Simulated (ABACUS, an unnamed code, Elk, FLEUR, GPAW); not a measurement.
# Equation of state of PbF2 under PBE

The structure is cubic, space group Fm-3m (No. 225). The conventional cell has a = 5.927 Å, b = 5.927 Å, c = 5.927 Å, α = 90.00°, β = 90.00°, γ = 90.00°. Around Pb (site symmetry m-3m) lie 8 F at 2.57 Å. F (site symmetry -43m) is surrounded by 4 Pb at 2.57 Å.

The cell was scaled at fixed shape and fractions and run with the unnamed code, unnamed-code PAW (earlier soft set), cutoff 420 eV; PBE, k mesh 8 × 8 × 8 on the cell of 3 atoms, fermi-dirac occupations of 0.05 eV, no spin polarisation, no spin-orbit coupling. Energies are those that the program minimises, any entropy of the smearing included.

```tsv
V (Å³/atom)	energy over the lowest row (meV/atom)
16.3125	40.10
16.6596	24.34
17.0067	?
17.3538	5.33
17.7008	1.12
18.0479	0.00
18.3950	1.68
```

Task: Fit the third-order Birch-Murnaghan form, give V0, B0 and B′, and predict the energy left open.

Result: With y = (V0/V)^(2/3), E = E0 + (9 V0 B0/16) [(y - 1)³ B′ + (y - 1)² (6 - 4y)]. Least squares through the rows shown give V0 = 18.0075 Å³/atom, E0 = 0.00 meV, B0 = 66.75 GPa (1 eV/Å³ = 160.218 GPa) and B′ = 4.69, with a largest miss of 0.03 meV. At V = 17.0067 the form with these constants gives 12.91 meV; the run gave 12.91 meV an atom. Other set-ups at this level, from all their volumes (Å³/atom, GPa): ABACUS, PseudoDojo NC SR 0.4.1 PBE standard, plane waves: V0 18.003, B0 66.79; Elk, all-electron APW+lo, large basis: V0 18.011, B0 66.25; FLEUR, all-electron, FLAPW: V0 17.985, B0 70.97; GPAW, GPAW PAW data sets (gpaw-data 1.2.1): V0 17.977, B0 66.47.

Wall-clock times with 3 atoms in the input, where recorded: PBE equation of state in the unnamed code, 8 s on one thread. Each time covers all that its run computed. The hosts were shared, and the unnamed code was a development build.
